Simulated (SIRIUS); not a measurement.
# Ti3Sn (P6_3/mmc) in SIRIUS: equation of state, part 3 of 4

SIRIUS 7.12.0.

## Step 4: Equation of state, PBEsol, 17.64 Å³/atom (volume scaled by 0.98)

The input, sirius.json:

```json
{
  "control": {
    "processing_unit": "cpu",
    "std_evp_solver_name": "lapack",
    "gen_evp_solver_name": "lapack",
    "verbosity": 2,
    "print_forces": false,
    "ortho_rf": true,
    "use_second_variation": true,
    "rmt_max": 3.0,
    "num_bands_to_print": 24,
    "save_wf": true
  },
  "parameters": {
    "electronic_structure_method": "full_potential_lapwlo",
    "xc_functionals": ["XC_GGA_X_PBE_SOL", "XC_GGA_C_PBE_SOL"],
    "core_relativity": "dirac",
    "valence_relativity": "iora",
    "num_fv_states": 83,
    "smearing": "fermi_dirac",
    "smearing_width": 0.0018374661,
    "pw_cutoff": 20,
    "gk_cutoff": 3.67,
    "lmax_apw": 11,
    "lmax_rho": 8,
    "lmax_pot": 8,
    "num_mag_dims": 0,
    "auto_rmt": 0,
    "ngridk": [5, 5, 6],
    "shiftk": [0, 0, 0],
    "num_dft_iter": 80,
    "energy_tol": 1e-07,
    "density_tol": 1e-05,
    "use_symmetry": true
  },
  "settings": {"tol_ne": 1e-10},
  "iterative_solver": {"type": "exact"},
  "mixer": {"type": "anderson", "beta": 0.5, "max_history": 8},
  "unit_cell": {
    "lattice_vectors": [[11.0974200967, 0.0, 0.0], [-5.5487100484, 9.6106477203, 0.0], [0.0, 0.0, 8.9276332916]],
    "atom_types": ["Sn", "Ti"],
    "atom_files": {"Sn": "Sn.json", "Ti": "Ti.json"},
    "atoms": {
      "Sn": [[0.3333333333, 0.6666666667, 0.25], [0.6666666667, 0.3333333333, 0.75]],
      "Ti": [
        [0.835748995, 0.164251005, 0.25],
        [0.32850201, 0.164251005, 0.25],
        [0.835748995, 0.67149799, 0.25],
        [0.164251005, 0.835748995, 0.75],
        [0.67149799, 0.835748995, 0.75],
        [0.164251005, 0.32850201, 0.75]
      ]
    }
  }
}
```

The input, Sn.json:

```json
{
  "name": "tin",
  "symbol": "Sn",
  "number": 50,
  "mass": 118.71,
  "rmin": 1e-06,
  "rmt": 2.54,
  "nrmt": 800,
  "rinf": 17.22,
  "core": "1s2s2p3s3p3d",
  "valence": [
    {"basis": [{"enu": 0.11, "dme": 0, "n": 0, "auto": 0}, {"enu": 0.11, "dme": 1, "n": 0, "auto": 0}]},
    {"l": 0, "n": 1, "basis": [{"enu": 0.133, "dme": 0, "n": 0, "auto": 0}]},
    {"l": 1, "n": 2, "basis": [{"enu": 0.21, "dme": 0, "n": 0, "auto": 0}]},
    {"l": 2, "n": 3, "basis": [{"enu": 0.21, "dme": 0, "n": 0, "auto": 0}]},
    {"l": 3, "n": 4, "basis": [{"enu": 0.21, "dme": 0, "n": 0, "auto": 0}]}
  ],
  "lo": [
    {"l": 0, "basis": [{"enu": 0.133, "dme": 0, "n": 0, "auto": 0}, {"enu": 0.133, "dme": 1, "n": 0, "auto": 0}]},
    {
      "l": 0,
      "basis": [{"enu": -4.5445, "dme": 0, "n": 4, "auto": 1}, {"enu": -4.5445, "dme": 1, "n": 4, "auto": 1}]
    },
    {
      "l": 0,
      "basis": [{"enu": -4.5445, "dme": 1, "n": 4, "auto": 1}, {"enu": 0.133, "dme": 0, "n": 0, "auto": 0}]
    },
    {"l": 0, "basis": [{"enu": 0.133, "dme": 0, "n": 0, "auto": 0}, {"enu": 2.613, "dme": 0, "n": 0, "auto": 0}]},
    {"l": 1, "basis": [{"enu": 0.21, "dme": 0, "n": 0, "auto": 0}, {"enu": 0.21, "dme": 1, "n": 0, "auto": 0}]},
    {
      "l": 1,
      "basis": [{"enu": -2.9343, "dme": 0, "n": 4, "auto": 1}, {"enu": -2.9343, "dme": 1, "n": 4, "auto": 1}]
    },
    {
      "l": 1,
      "basis": [{"enu": -2.9343, "dme": 1, "n": 4, "auto": 1}, {"enu": 0.21, "dme": 0, "n": 0, "auto": 0}]
    },
    {"l": 1, "basis": [{"enu": 0.21, "dme": 0, "n": 0, "auto": 0}, {"enu": 3.062, "dme": 0, "n": 0, "auto": 0}]},
    {"l": 2, "basis": [{"enu": 0.21, "dme": 0, "n": 0, "auto": 0}, {"enu": 0.21, "dme": 1, "n": 0, "auto": 0}]},
    {
      "l": 2,
      "basis": [{"enu": -0.6016, "dme": 0, "n": 4, "auto": 1}, {"enu": -0.6016, "dme": 1, "n": 4, "auto": 1}]
    },
    {
      "l": 2,
      "basis": [{"enu": -0.6016, "dme": 1, "n": 4, "auto": 1}, {"enu": 0.21, "dme": 0, "n": 0, "auto": 0}]
    },
    {"l": 2, "basis": [{"enu": 0.21, "dme": 0, "n": 0, "auto": 0}, {"enu": 3.434, "dme": 0, "n": 0, "auto": 0}]},
    {"l": 3, "basis": [{"enu": 0.21, "dme": 0, "n": 0, "auto": 0}, {"enu": 0.21, "dme": 1, "n": 0, "auto": 0}]},
    {"l": 3, "basis": [{"enu": 0.21, "dme": 0, "n": 0, "auto": 0}, {"enu": 2.907, "dme": 0, "n": 0, "auto": 0}]}
  ],
  "free_atom": [... radial grid and density of the free atom, the start of the SCF ...]
}
```

The input, Ti.json:

```json
{
  "name": "titanium",
  "symbol": "Ti",
  "number": 22,
  "mass": 47.867,
  "rmin": 1e-06,
  "rmt": 2.4,
  "nrmt": 800,
  "rinf": 17.51,
  "core": "1s2s2p",
  "valence": [
    {"basis": [{"enu": 0.11, "dme": 0, "n": 0, "auto": 0}, {"enu": 0.11, "dme": 1, "n": 0, "auto": 0}]},
    {"l": 0, "n": 1, "basis": [{"enu": 0.21, "dme": 0, "n": 0, "auto": 0}]},
    {"l": 1, "n": 2, "basis": [{"enu": 0.21, "dme": 0, "n": 0, "auto": 0}]},
    {"l": 2, "n": 3, "basis": [{"enu": 0.21, "dme": 0, "n": 0, "auto": 0}]},
    {"l": 3, "n": 4, "basis": [{"enu": 0.21, "dme": 0, "n": 0, "auto": 0}]}
  ],
  "lo": [
    {"l": 0, "basis": [{"enu": 0.21, "dme": 0, "n": 0, "auto": 0}, {"enu": 0.21, "dme": 1, "n": 0, "auto": 0}]},
    {
      "l": 0,
      "basis": [{"enu": -1.9103, "dme": 0, "n": 3, "auto": 1}, {"enu": -1.9103, "dme": 1, "n": 3, "auto": 1}]
    },
    {
      "l": 0,
      "basis": [{"enu": -1.9103, "dme": 1, "n": 3, "auto": 1}, {"enu": 0.21, "dme": 0, "n": 0, "auto": 0}]
    },
    {"l": 0, "basis": [{"enu": 0.21, "dme": 0, "n": 0, "auto": 0}, {"enu": 2.9878, "dme": 0, "n": 0, "auto": 0}]},
    {"l": 1, "basis": [{"enu": 0.21, "dme": 0, "n": 0, "auto": 0}, {"enu": 0.21, "dme": 1, "n": 0, "auto": 0}]},
    {
      "l": 1,
      "basis": [{"enu": -1.0503, "dme": 0, "n": 3, "auto": 1}, {"enu": -1.0503, "dme": 1, "n": 3, "auto": 1}]
    },
    {
      "l": 1,
      "basis": [{"enu": -1.0503, "dme": 1, "n": 3, "auto": 1}, {"enu": 0.21, "dme": 0, "n": 0, "auto": 0}]
    },
    {"l": 1, "basis": [{"enu": 0.21, "dme": 0, "n": 0, "auto": 0}, {"enu": 3.4044, "dme": 0, "n": 0, "auto": 0}]},
    {"l": 2, "basis": [{"enu": 0.21, "dme": 0, "n": 0, "auto": 0}, {"enu": 0.21, "dme": 1, "n": 0, "auto": 0}]},
    {"l": 2, "basis": [{"enu": 0.21, "dme": 1, "n": 0, "auto": 0}, {"enu": 0.21, "dme": 2, "n": 0, "auto": 0}]},
    {"l": 2, "basis": [{"enu": 0.21, "dme": 0, "n": 0, "auto": 0}, {"enu": 2.9183, "dme": 0, "n": 0, "auto": 0}]},
    {"l": 3, "basis": [{"enu": 0.21, "dme": 0, "n": 0, "auto": 0}, {"enu": 0.21, "dme": 1, "n": 0, "auto": 0}]},
    {"l": 3, "basis": [{"enu": 0.21, "dme": 0, "n": 0, "auto": 0}, {"enu": 3.2308, "dme": 0, "n": 0, "auto": 0}]}
  ],
  "free_atom": [... radial grid and density of the free atom, the start of the SCF ...]
}
```

The input, sirius_start.json:

```json
{
  "control": {
    "processing_unit": "cpu",
    "std_evp_solver_name": "lapack",
    "gen_evp_solver_name": "lapack",
    "verbosity": 1,
    "print_forces": false,
    "ortho_rf": true,
    "use_second_variation": true,
    "rmt_max": 3.0,
    "num_bands_to_print": 24,
    "save_wf": false
  },
  "parameters": {
    "electronic_structure_method": "full_potential_lapwlo",
    "xc_functionals": ["XC_LDA_X", "XC_LDA_C_PW"],
    "core_relativity": "dirac",
    "valence_relativity": "iora",
    "num_fv_states": 83,
    "smearing": "fermi_dirac",
    "smearing_width": 0.0055123983,
    "pw_cutoff": 20,
    "gk_cutoff": 2.93,
    "lmax_apw": 11,
    "lmax_rho": 8,
    "lmax_pot": 8,
    "num_mag_dims": 0,
    "auto_rmt": 0,
    "ngridk": [2, 2, 2],
    "shiftk": [0, 0, 0],
    "num_dft_iter": 30,
    "energy_tol": 0.01,
    "density_tol": 0.05,
    "use_symmetry": true
  },
  "settings": {"tol_ne": 1e-10},
  "iterative_solver": {"type": "exact"},
  "mixer": {"type": "anderson", "beta": 0.5, "max_history": 8},
  "unit_cell": {
    "lattice_vectors": [[11.0974200967, 0.0, 0.0], [-5.5487100484, 9.6106477203, 0.0], [0.0, 0.0, 8.9276332916]],
    "atom_types": ["Sn", "Ti"],
    "atom_files": {"Sn": "Sn.json", "Ti": "Ti.json"},
    "atoms": {
      "Sn": [[0.3333333333, 0.6666666667, 0.25], [0.6666666667, 0.3333333333, 0.75]],
      "Ti": [
        [0.835748995, 0.164251005, 0.25],
        [0.32850201, 0.164251005, 0.25],
        [0.835748995, 0.67149799, 0.25],
        [0.164251005, 0.835748995, 0.75],
        [0.67149799, 0.835748995, 0.75],
        [0.164251005, 0.32850201, 0.75]
      ]
    }
  }
}
```

Run with:

```console
> OMP_NUM_THREADS=2 sirius.scf --input=sirius_start.json --output=start.json
> OMP_NUM_THREADS=2 sirius.scf --input=sirius.json --output=output.json --task=1
```

It took 8.1 min on 2 threads of Arm Neoverse V1, shared host; peak memory 1.3 GiB.

Results (log left out):

* Free energy: -475383.8702 eV
* Band gap on the k mesh: none (metal or under the smearing width)
* All electrons inside the program's atomic spheres: Sn 48.27; Ti 20.37 (radii Sn 2.54, Ti 2.4 bohr)

## Step 5: Equation of state, PBEsol, 18.36 Å³/atom (volume scaled by 1.02)

sirius.json: that of step 4 with these lines changed.

```diff
@@ -39,3 +39,3 @@
   "unit_cell": {
-    "lattice_vectors": [[11.0974200967, 0.0, 0.0], [-5.5487100484, 9.6106477203, 0.0], [0.0, 0.0, 8.9276332916]],
+    "lattice_vectors": [[11.2463965325, 0.0, 0.0], [-5.6231982663, 9.7396650982, 0.0], [0.0, 0.0, 9.0474815964]],
     "atom_types": ["Sn", "Ti"],
```

The input, Sn.json:

```json
{
  "name": "tin",
  "symbol": "Sn",
  "number": 50,
  "mass": 118.71,
  "rmin": 1e-06,
  "rmt": 2.54,
  "nrmt": 800,
  "rinf": 17.22,
  "core": "1s2s2p3s3p3d",
  "valence": [
    {"basis": [{"enu": 0.09, "dme": 0, "n": 0, "auto": 0}, {"enu": 0.09, "dme": 1, "n": 0, "auto": 0}]},
    {"l": 0, "n": 1, "basis": [{"enu": 0.113, "dme": 0, "n": 0, "auto": 0}]},
    {"l": 1, "n": 2, "basis": [{"enu": 0.19, "dme": 0, "n": 0, "auto": 0}]},
    {"l": 2, "n": 3, "basis": [{"enu": 0.19, "dme": 0, "n": 0, "auto": 0}]},
    {"l": 3, "n": 4, "basis": [{"enu": 0.19, "dme": 0, "n": 0, "auto": 0}]}
  ],
  "lo": [
    {"l": 0, "basis": [{"enu": 0.113, "dme": 0, "n": 0, "auto": 0}, {"enu": 0.113, "dme": 1, "n": 0, "auto": 0}]},
    {
      "l": 0,
      "basis": [{"enu": -4.5645, "dme": 0, "n": 4, "auto": 1}, {"enu": -4.5645, "dme": 1, "n": 4, "auto": 1}]
    },
    {
      "l": 0,
      "basis": [{"enu": -4.5645, "dme": 1, "n": 4, "auto": 1}, {"enu": 0.113, "dme": 0, "n": 0, "auto": 0}]
    },
    {"l": 0, "basis": [{"enu": 0.113, "dme": 0, "n": 0, "auto": 0}, {"enu": 2.593, "dme": 0, "n": 0, "auto": 0}]},
    {"l": 1, "basis": [{"enu": 0.19, "dme": 0, "n": 0, "auto": 0}, {"enu": 0.19, "dme": 1, "n": 0, "auto": 0}]},
    {
      "l": 1,
      "basis": [{"enu": -2.9543, "dme": 0, "n": 4, "auto": 1}, {"enu": -2.9543, "dme": 1, "n": 4, "auto": 1}]
    },
    {
      "l": 1,
      "basis": [{"enu": -2.9543, "dme": 1, "n": 4, "auto": 1}, {"enu": 0.19, "dme": 0, "n": 0, "auto": 0}]
    },
    {"l": 1, "basis": [{"enu": 0.19, "dme": 0, "n": 0, "auto": 0}, {"enu": 3.042, "dme": 0, "n": 0, "auto": 0}]},
    {"l": 2, "basis": [{"enu": 0.19, "dme": 0, "n": 0, "auto": 0}, {"enu": 0.19, "dme": 1, "n": 0, "auto": 0}]},
    {
      "l": 2,
      "basis": [{"enu": -0.6216, "dme": 0, "n": 4, "auto": 1}, {"enu": -0.6216, "dme": 1, "n": 4, "auto": 1}]
    },
    {
      "l": 2,
      "basis": [{"enu": -0.6216, "dme": 1, "n": 4, "auto": 1}, {"enu": 0.19, "dme": 0, "n": 0, "auto": 0}]
    },
    {"l": 2, "basis": [{"enu": 0.19, "dme": 0, "n": 0, "auto": 0}, {"enu": 3.414, "dme": 0, "n": 0, "auto": 0}]},
    {"l": 3, "basis": [{"enu": 0.19, "dme": 0, "n": 0, "auto": 0}, {"enu": 0.19, "dme": 1, "n": 0, "auto": 0}]},
    {"l": 3, "basis": [{"enu": 0.19, "dme": 0, "n": 0, "auto": 0}, {"enu": 2.887, "dme": 0, "n": 0, "auto": 0}]}
  ],
  "free_atom": [... radial grid and density of the free atom, the start of the SCF ...]
}
```

The input, Ti.json:

```json
{
  "name": "titanium",
  "symbol": "Ti",
  "number": 22,
  "mass": 47.867,
  "rmin": 1e-06,
  "rmt": 2.4,
  "nrmt": 800,
  "rinf": 17.51,
  "core": "1s2s2p",
  "valence": [
    {"basis": [{"enu": 0.09, "dme": 0, "n": 0, "auto": 0}, {"enu": 0.09, "dme": 1, "n": 0, "auto": 0}]},
    {"l": 0, "n": 1, "basis": [{"enu": 0.19, "dme": 0, "n": 0, "auto": 0}]},
    {"l": 1, "n": 2, "basis": [{"enu": 0.19, "dme": 0, "n": 0, "auto": 0}]},
    {"l": 2, "n": 3, "basis": [{"enu": 0.19, "dme": 0, "n": 0, "auto": 0}]},
    {"l": 3, "n": 4, "basis": [{"enu": 0.19, "dme": 0, "n": 0, "auto": 0}]}
  ],
  "lo": [
    {"l": 0, "basis": [{"enu": 0.19, "dme": 0, "n": 0, "auto": 0}, {"enu": 0.19, "dme": 1, "n": 0, "auto": 0}]},
    {
      "l": 0,
      "basis": [{"enu": -1.9303, "dme": 0, "n": 3, "auto": 1}, {"enu": -1.9303, "dme": 1, "n": 3, "auto": 1}]
    },
    {
      "l": 0,
      "basis": [{"enu": -1.9303, "dme": 1, "n": 3, "auto": 1}, {"enu": 0.19, "dme": 0, "n": 0, "auto": 0}]
    },
    {"l": 0, "basis": [{"enu": 0.19, "dme": 0, "n": 0, "auto": 0}, {"enu": 2.9678, "dme": 0, "n": 0, "auto": 0}]},
    {"l": 1, "basis": [{"enu": 0.19, "dme": 0, "n": 0, "auto": 0}, {"enu": 0.19, "dme": 1, "n": 0, "auto": 0}]},
    {
      "l": 1,
      "basis": [{"enu": -1.0703, "dme": 0, "n": 3, "auto": 1}, {"enu": -1.0703, "dme": 1, "n": 3, "auto": 1}]
    },
    {
      "l": 1,
      "basis": [{"enu": -1.0703, "dme": 1, "n": 3, "auto": 1}, {"enu": 0.19, "dme": 0, "n": 0, "auto": 0}]
    },
    {"l": 1, "basis": [{"enu": 0.19, "dme": 0, "n": 0, "auto": 0}, {"enu": 3.3844, "dme": 0, "n": 0, "auto": 0}]},
    {"l": 2, "basis": [{"enu": 0.19, "dme": 0, "n": 0, "auto": 0}, {"enu": 0.19, "dme": 1, "n": 0, "auto": 0}]},
    {"l": 2, "basis": [{"enu": 0.19, "dme": 1, "n": 0, "auto": 0}, {"enu": 0.19, "dme": 2, "n": 0, "auto": 0}]},
    {"l": 2, "basis": [{"enu": 0.19, "dme": 0, "n": 0, "auto": 0}, {"enu": 2.8983, "dme": 0, "n": 0, "auto": 0}]},
    {"l": 3, "basis": [{"enu": 0.19, "dme": 0, "n": 0, "auto": 0}, {"enu": 0.19, "dme": 1, "n": 0, "auto": 0}]},
    {"l": 3, "basis": [{"enu": 0.19, "dme": 0, "n": 0, "auto": 0}, {"enu": 3.2108, "dme": 0, "n": 0, "auto": 0}]}
  ],
  "free_atom": [... radial grid and density of the free atom, the start of the SCF ...]
}
```

sirius_start.json: that of step 4 with these lines changed.

```diff
@@ -39,3 +39,3 @@
   "unit_cell": {
-    "lattice_vectors": [[11.0974200967, 0.0, 0.0], [-5.5487100484, 9.6106477203, 0.0], [0.0, 0.0, 8.9276332916]],
+    "lattice_vectors": [[11.2463965325, 0.0, 0.0], [-5.6231982663, 9.7396650982, 0.0], [0.0, 0.0, 9.0474815964]],
     "atom_types": ["Sn", "Ti"],
```

Run with:

```console
> OMP_NUM_THREADS=2 sirius.scf --input=sirius_start.json --output=start.json
> OMP_NUM_THREADS=2 sirius.scf --input=sirius.json --output=output.json --task=1
```

Wall time 8.5 min (2 threads of Arm Neoverse V1, shared host); peak memory 1.4 GiB.

Results (log left out):

```yaml
Free_energy: -475383.7183 eV
Band_gap_on_the_k_mesh: none (metal or under the smearing width)
All_electrons_inside_the_program's_atomic_spheres: Sn 48.22; Ti 20.32 (radii Sn 2.54, Ti 2.4 bohr)
```

## Step 6: Equation of state, PBEsol, 18.72 Å³/atom (volume scaled by 1.04)

sirius.json: that of step 5 with these lines changed.

```diff
@@ -39,3 +39,3 @@
   "unit_cell": {
-    "lattice_vectors": [[11.2463965325, 0.0, 0.0], [-5.6231982663, 9.7396650982, 0.0], [0.0, 0.0, 9.0474815964]],
+    "lattice_vectors": [[11.3194271278, 0.0, 0.0], [-5.659713564, 9.802911449, 0.0], [0.0, 0.0, 9.1062331233]],
     "atom_types": ["Sn", "Ti"],
```

Sn.json is that of step 5.

Ti.json is that of step 5.

sirius_start.json: that of step 5 with these lines changed.

```diff
@@ -39,3 +39,3 @@
   "unit_cell": {
-    "lattice_vectors": [[11.2463965325, 0.0, 0.0], [-5.6231982663, 9.7396650982, 0.0], [0.0, 0.0, 9.0474815964]],
+    "lattice_vectors": [[11.3194271278, 0.0, 0.0], [-5.659713564, 9.802911449, 0.0], [0.0, 0.0, 9.1062331233]],
     "atom_types": ["Sn", "Ti"],
```

Potentials or basis: all-electron FP-LAPW, apw+lo standard.

Run with:

```console
> OMP_NUM_THREADS=2 sirius.scf --input=sirius_start.json --output=start.json
> OMP_NUM_THREADS=2 sirius.scf --input=sirius.json --output=output.json --task=1
```

It took 8.7 min on 2 threads of Arm Neoverse V1, shared host; peak memory 1.4 GiB.

It converged, with:

```yaml
Free_energy: -475383.5870 eV
Band_gap_on_the_k_mesh: none (metal or under the smearing width)
All_electrons_inside_the_program's_atomic_spheres: Sn 48.19; Ti 20.30 (radii Sn 2.54, Ti 2.4 bohr)
```

(Part 3 of 4 ends here.)
